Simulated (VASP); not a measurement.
# Ni3Sn (Fm-3m) in VASP: a series of runs

Aim: see how the results for Ni3Sn move with the level of theory and the settings. Levels: r2SCAN+U, PBEsol. Tasks: band structure.

Everything below comes from runs of VASP 6.6.1. Logs are shortened: lines on timing, memory, paths and dates and some standing lists are left out, and cuts for length are marked.

## 1. The crystal as given

It takes space group Fm-3m (No. 225, cubic). Conventional cell: a = 5.980 Å, b = 5.980 Å, c = 5.980 Å, α = 90.00°, β = 90.00°, γ = 90.00°. Sn (site symmetry m-3m) has 8 Ni at 2.59 Å as nearest neighbours. Around Ni (site symmetry -43m) lie 4 Sn at 2.59 Å and 4 Ni at 2.59 Å. Ni (site symmetry m-3m) is surrounded by 8 Ni at 2.59 Å.

## 2. Band structure, r2SCAN+U, collinear spin, ferromagnetic start

Input file INCAR:

```
PREC     = High           # precision mode
ENCUT    = 500            # plane-wave cutoff, eV
EDIFF    = 1E-6           # SCF threshold, eV
ISMEAR   = 1              # smearing method
SIGMA    = 0.2            # smearing width, eV
LREAL    = F              # projectors in reciprocal space
LASPH    = T              # aspherical terms in the spheres
NELM     = 120            # most SCF steps
ALGO     = Normal         # electronic algorithm
ISIF     = 2              # what is computed and relaxed
LWAVE    = F              # write WAVECAR
LCHARG   = F              # write CHGCAR
ISPIN    = 2              # spin polarisation
MAGMOM   = 0 1 1 1        # initial moments
LORBIT   = 11             # projections on sites
LMAXMIX  = 4              # l up to which the mixer works
LDAU     = T              # DFT+U
LDAUTYPE = 1            
LDAUL    = -1 2           # shell
LDAUU    = 0 3.5          # U, eV
LDAUJ    = 0 0.5        
LDAUPRINT= 1            
METAGGA  = R2SCAN         # meta-GGA
LMIXTAU  = T            
NBANDS   = 29             # bands
```

Input file KPOINTS:

```
regular mesh
0
Gamma
  8 8 8
```

Input file POSCAR:

```
Ni3Sn
1.0
    0.0000000000      2.9900000000      2.9900000000
    2.9900000000      0.0000000000      2.9900000000
    2.9900000000      2.9900000000      0.0000000000
Sn Ni
1 3
Cartesian
    0.0000000000      0.0000000000      0.0000000000
    4.4850000000      4.4850000000      4.4850000000
    1.4950000000      1.4950000000      1.4950000000
    2.9900000000      2.9900000000      2.9900000000
```

Input file KPOINTS_OPT:

```
path GXWKGLUWLK,UX
20
line-mode
reciprocal
 0.0000000000  0.0000000000  0.0000000000  G
 0.5000000000  0.0000000000  0.5000000000  X

 0.5000000000  0.0000000000  0.5000000000  X
 0.5000000000  0.2500000000  0.7500000000  W

 0.5000000000  0.2500000000  0.7500000000  W
 0.3750000000  0.3750000000  0.7500000000  K

 0.3750000000  0.3750000000  0.7500000000  K
 0.0000000000  0.0000000000  0.0000000000  G

 0.0000000000  0.0000000000  0.0000000000  G
 0.5000000000  0.5000000000  0.5000000000  L

 0.5000000000  0.5000000000  0.5000000000  L
 0.6250000000  0.2500000000  0.6250000000  U

 0.6250000000  0.2500000000  0.6250000000  U
 0.5000000000  0.2500000000  0.7500000000  W

 0.5000000000  0.2500000000  0.7500000000  W
 0.5000000000  0.5000000000  0.5000000000  L

 0.5000000000  0.5000000000  0.5000000000  L
 0.3750000000  0.3750000000  0.7500000000  K

 0.6250000000  0.2500000000  0.6250000000  U
 0.5000000000  0.0000000000  0.5000000000  X
```

Potentials or basis: VASP PAW PBE potentials, release 64 (Sn, Ni).

Started as:

```
$ cat potpaw_PBE.64/Sn/POTCAR potpaw_PBE.64/Ni/POTCAR > POTCAR
$ mpirun -np 1 vasp_std > vasp.out
```

OUTCAR:

```text
PREC = High
   ENCUT = 500
   EDIFF = 1E-6
   ISMEAR = 1
   LREAL = F
   LASPH = T
   NELM = 120
   ISIF = 2
   ISPIN = 2
   LORBIT = 11
   METAGGA = R2SCAN

 ion  position               nearest neighbor table
   1  0.000  0.000  0.000-   2 2.59   2 2.59   2 2.59   2 2.59   3 2.59   3 2.59   3 2.59   3 2.59
                             4 2.99   4 2.99   4 2.99   4 2.99   4 2.99   4 2.99
   2  0.750  0.750  0.750-   4 2.59   4 2.59   4 2.59   1 2.59   4 2.59   1 2.59   1 2.59   1 2.59
                             3 2.99   3 2.99   3 2.99   3 2.99   3 2.99   3 2.99
   3  0.250  0.250  0.250-   1 2.59   1 2.59   1 2.59   1 2.59   4 2.59   4 2.59   4 2.59   4 2.59
                             2 2.99   2 2.99   2 2.99   2 2.99   2 2.99   2 2.99
   4  0.500  0.500  0.500-   3 2.59   3 2.59   3 2.59   2 2.59   3 2.59   2 2.59   2 2.59   2 2.59
                             1 2.99   1 2.99   1 2.99   1 2.99   1 2.99   1 2.99

  LATTYP: Found a face centered cubic cell.
 ALAT       =     5.9800000000

  Lattice vectors:

 A1 = (   0.0000000000,   2.9900000000,   2.9900000000)
 A2 = (   2.9900000000,   0.0000000000,   2.9900000000)
 A3 = (   2.9900000000,   2.9900000000,   0.0000000000)

Analysis of symmetry for initial positions (statically):
=====================================================================
 Subroutine PRICEL returns:
 Original cell was already a primitive cell.

 Routine SETGRP: Setting up the symmetry group for a
 face centered cubic supercell.

 Subroutine GETGRP returns: Found 48 space group operations
 (whereof 48 operations were pure point group operations)
 out of a pool of 48 trial point group operations.

The static configuration has the point symmetry O_h .

Analysis of symmetry for dynamics (positions and initial velocities):
=====================================================================
 Subroutine PRICEL returns:
 Original cell was already a primitive cell.

 Routine SETGRP: Setting up the symmetry group for a
 face centered cubic supercell.

 Subroutine GETGRP returns: Found 48 space group operations
 (whereof 48 operations were pure point group operations)
 out of a pool of 48 trial point group operations.

The dynamic configuration has the point symmetry O_h .

Analysis of structural, dynamic, and magnetic symmetry:
=====================================================================
 Subroutine PRICEL returns:
 Original cell was already a primitive cell.

 Routine SETGRP: Setting up the symmetry group for a
 face centered cubic supercell.

 Subroutine GETGRP returns: Found 48 space group operations
 (whereof 48 operations were pure point group operations)
 out of a pool of 48 trial point group operations.

The overall configuration has the point symmetry O_h .

 Subroutine INISYM returns: Found 48 space group operations
 (whereof 48 operations are pure point group operations),
 and found     1 'primitive' translations

----------------------------------------------------------------------------------------

                                     Primitive cell

  volume of cell :      53.4618

  direct lattice vectors                    reciprocal lattice vectors
     0.000000000  2.990000000  2.990000000    -0.167224080  0.167224080  0.167224080
     2.990000000  0.000000000  2.990000000     0.167224080 -0.167224080  0.167224080
     2.990000000  2.990000000  0.000000000     0.167224080  0.167224080 -0.167224080

  length of vectors
     4.228498551  4.228498551  4.228498551     0.289640603  0.289640603  0.289640603

  position of ions in fractional coordinates (direct lattice)
     0.000000000  0.000000000  0.000000000
     0.750000000  0.750000000  0.750000000
     0.250000000  0.250000000  0.250000000
     0.500000000  0.500000000  0.500000000
[... 89 lines left out ...]
   PSTRESS=    0.0 pullay stress
   NELECT =      34.0000    total number of electrons
   NUPDOWN=      -1.0000    fix difference up-down
   EMIN   =  10.00;   EMAX   =-10.00  energy-range for DOS
   EFERMI =   0.00;   METHOD = LEGACY
   ISMEAR =     1;   SIGMA  =   0.20  broadening in eV -4-tet -1-fermi 0-gaus
   EFERMI_NEDOS =   21; number of points for ismear=-14 and -15
   IALGO  =     38    algorithm
   IMIX   =      4    mixing-type and parameters
     AMIX     =   0.40;   BMIX     =  1.00
     AMIX_MAG =   1.60;   BMIX_MAG =  1.00
  volume/ion in A,a.u.               =      13.37        90.19
  Fermi-wavevector in a.u.,A,eV,Ry     =   1.407840  2.660432 26.966928  1.982013
  Thomas-Fermi vector in A             =   2.530058
   LORBIT       =     11    0 simple, 1 ext, 2 COOP (PROOUT), +10 PAW based schemes
 LDA+U is selected, type is set to LDAUTYPE =  1
   angular momentum for each species LDAUL =    -1    2
   U (eV)           for each species LDAUU =   0.0  3.5
   J (eV)           for each species LDAUJ =   0.0  0.5
   METAGGA = R2SCAN    functional components
   LHFCALC =     F    Hartree Fock is set to
   AEXX    =    0.0000 exact exchange contribution
   IVDW    =     0    specifies the selected vdW correction
   LEPSILON=     F    determine dielectric tensor
   LRPA    =     F    only Hartree local field effects (RPA)
 spin polarized calculation
 Methfessel and Paxton  Order N= 1 SIGMA  =   0.20
  energy-cutoff  :      500.00
  volume of cell :       53.46
 maximum number of plane-waves:      1380
   NGX = 15   NGY = 15   NGZ = 15

 number of electron      33.9999957 magnetization       1.9113993

 Free energy of the ion-electron system (eV)
  ---------------------------------------------------
  ext. energy  EPLUGINS =         0.00000000
  ---------------------------------------------------
  free energy    TOTEN  =       -60.42216883 eV

  energy without entropy =      -60.42575625  energy(sigma->0) =      -60.42336464

atom =   2  type =  2  l = 2

 onsite density matrix

spin component  1
[... 83 lines left out ...]
  o =  0.6651  v =  0.0000  0.0000  0.0000  0.0000  0.0000  1.0000  0.0000  0.0000  0.0000  0.0000      0.0000  0.0000  0.0000  0.0000  0.0000  0.0000  0.0000  0.0000  0.0000  0.0000
  o =  0.6651  v =  0.0000  0.0000  0.0000  0.0000  0.0000  0.0000  0.8270 -0.0000  0.5622 -0.0000      0.0000  0.0000  0.0000  0.0000  0.0000  0.0000  0.0000  0.0000  0.0000  0.0000
  o =  0.6651  v =  0.0000  0.0000  0.0000  0.0000  0.0000  0.0000 -0.5622  0.0000  0.8270  0.0000      0.0000  0.0000  0.0000  0.0000  0.0000  0.0000  0.0000  0.0000  0.0000  0.0000
  o =  0.9197  v =  0.0000 -0.9034 -0.0000 -0.4287  0.0000  0.0000  0.0000  0.0000  0.0000  0.0000      0.0000  0.0000  0.0000  0.0000  0.0000  0.0000  0.0000  0.0000  0.0000  0.0000
  o =  0.9197  v =  0.0000 -0.4287 -0.0000  0.9034  0.0000  0.0000  0.0000  0.0000  0.0000  0.0000      0.0000  0.0000  0.0000  0.0000  0.0000  0.0000  0.0000  0.0000  0.0000  0.0000
  o =  0.9197  v =  1.0000  0.0000  0.0000  0.0000  0.0000  0.0000  0.0000  0.0000  0.0000  0.0000      0.0000  0.0000  0.0000  0.0000  0.0000  0.0000  0.0000  0.0000  0.0000  0.0000
  o =  0.9311  v =  0.0000  0.0000  0.0000  0.0000  0.0000  0.0000 -0.0000 -0.9985 -0.0000 -0.0549      0.0000  0.0000  0.0000  0.0000  0.0000  0.0000  0.0000  0.0000  0.0000  0.0000
  o =  0.9311  v =  0.0000  0.0000  0.0000  0.0000  0.0000  0.0000  0.0000 -0.0549 -0.0000  0.9985      0.0000  0.0000  0.0000  0.0000  0.0000  0.0000  0.0000  0.0000  0.0000  0.0000
  o =  0.9337  v =  0.0000 -0.0000  0.3585 -0.0000  0.9335  0.0000  0.0000  0.0000  0.0000  0.0000      0.0000  0.0000  0.0000  0.0000  0.0000  0.0000  0.0000  0.0000  0.0000  0.0000
  o =  0.9337  v =  0.0000 -0.0000  0.9335  0.0000 -0.3585  0.0000  0.0000  0.0000  0.0000  0.0000      0.0000  0.0000  0.0000  0.0000  0.0000  0.0000  0.0000  0.0000  0.0000  0.0000

 number of electron      33.9999951 magnetization       0.9436595

 Free energy of the ion-electron system (eV)
  ---------------------------------------------------
  ext. energy  EPLUGINS =         0.00000000
  ---------------------------------------------------
  free energy    TOTEN  =       -55.40946034 eV

  energy without entropy =      -55.41019313  energy(sigma->0) =      -55.40970460

 E-fermi :   8.2618     XC(G=0): -13.4856

 val. band max:        8.2384149701   @ k =  -0.3750   0.3750   0.0000
 cond. band min:       8.2622223307   @ k =   0.5000   0.5000   0.0000
 fundamental gap:      0.0238073607
 Fermi energy:         8.2617738182

 spin component 1

 k-point     1 :       0.0000    0.0000    0.0000
  band No.  band energies     occupation
      1      -2.8314      1.00000
      2       4.4802      1.00000
      3       4.4802      1.00000
      4       4.4803      1.00000
      5       4.6726      1.00000
      6       4.6726      1.00000
[... 1529 lines left out ...]
     28      24.7857      0.00000
     29      24.9798      0.00000

 [... further k-points ...]

------------------------ aborting loop because EDIFF is reached ----------------------------------------

  FORCE on cell =-STRESS in cart. coord.  units (eV):
  Direction    XX          YY          ZZ          XY          YZ          ZX
  --------------------------------------------------------------------------------------
  -------------------------------------------------------------------------------------
  Total       -3.7560675     -3.7560675     -3.7560675     -0.0000000     -0.0000000      0.0000000
  in kB     -112.5642322   -112.5642322   -112.5642322     -0.0000000     -0.0000000      0.0000000
  external PRESSURE =    -112.5642322 kB  Pullay stress =       0.0000000 kB

 VOLUME and BASIS-vectors are now :
 -----------------------------------------------------------------------------
  energy-cutoff  :      500.00
  volume of cell :       53.46
      direct lattice vectors                 reciprocal lattice vectors
     0.000000000  2.990000000  2.990000000    -0.167224080  0.167224080  0.167224080
     2.990000000  0.000000000  2.990000000     0.167224080 -0.167224080  0.167224080
     2.990000000  2.990000000  0.000000000     0.167224080  0.167224080 -0.167224080

 POSITION                                       TOTAL-FORCE (eV/Angst)
 -----------------------------------------------------------------------------------
      0.00000      0.00000      0.00000        -0.000000      0.000000     -0.000000
      4.48500      4.48500      4.48500         0.000000      0.000000      0.000000
      1.49500      1.49500      1.49500        -0.000000     -0.000000     -0.000000
      2.99000      2.99000      2.99000        -0.000000      0.000000     -0.000000
 -----------------------------------------------------------------------------------
    total drift:                               -0.000000      0.000000      0.000000

  FREE ENERGIE OF THE ION-ELECTRON SYSTEM (eV)
  ---------------------------------------------------
  free  energy   TOTEN  =       -55.4094603419 eV

  energy  without entropy=      -55.4101931293  energy(sigma->0) =      -55.40970460

 total charge

# of ion       s       p       d       tot
------------------------------------------
    1        1.279   1.888   0.305   3.472
    2        0.410   0.408   8.620   9.438
    3        0.410   0.408   8.620   9.438
    4        0.404   0.372   8.459   9.235
--------------------------------------------------
tot          2.503   3.075  26.004  31.583

 magnetization (x)

# of ion       s       p       d       tot
------------------------------------------
    1       -0.002  -0.027  -0.010  -0.039
    2       -0.011  -0.013   0.160   0.136
    3       -0.011  -0.013   0.160   0.136
    4       -0.001  -0.003   0.771   0.767
--------------------------------------------------
tot         -0.024  -0.057   1.081   1.001
```

Wall time 14 min (1 thread of Intel Xeon Platinum 8375C at 2.90GHz (Ice Lake), shared host); peak memory 0.23 GiB.

What came out:

```yaml
Free_energy: -55.4095 eV
Pressure: -11.3 GPa
Band_gap_along_the_path: none (metal or under the smearing width)
Net_moment: 0.94 μB per cell
Site_moments: Sn -0.04; Ni +0.14, +0.77 μB
Valence_electrons_inside_the_program's_atomic_spheres: Sn 3.47; Ni 9.44, 9.23
```

Eigenvalues of the final occupation matrices:
```
    site  spin  trace               eigenvalues
site 2 d     1   4.40  0.88 0.88 0.88 0.89 0.89
site 2 d     2   4.25  0.81 0.81 0.81 0.90 0.90
site 3 d     1   4.40  0.88 0.88 0.88 0.89 0.89
site 3 d     2   4.25  0.81 0.81 0.81 0.90 0.90
site 4 d     1   4.63  0.92 0.92 0.92 0.93 0.93
site 4 d     2   3.86  0.67 0.67 0.67 0.93 0.93
```

Caveat: the PAW data sets were made with another functional, which shifts forces and pressure a little; spin-orbit coupling is left out, which moves the levels of the heavy elements; the U is typed as a test and isn't derived for this compound. The state reached can hang on the start; a lower one may exist.

[end of part 1 of 2]
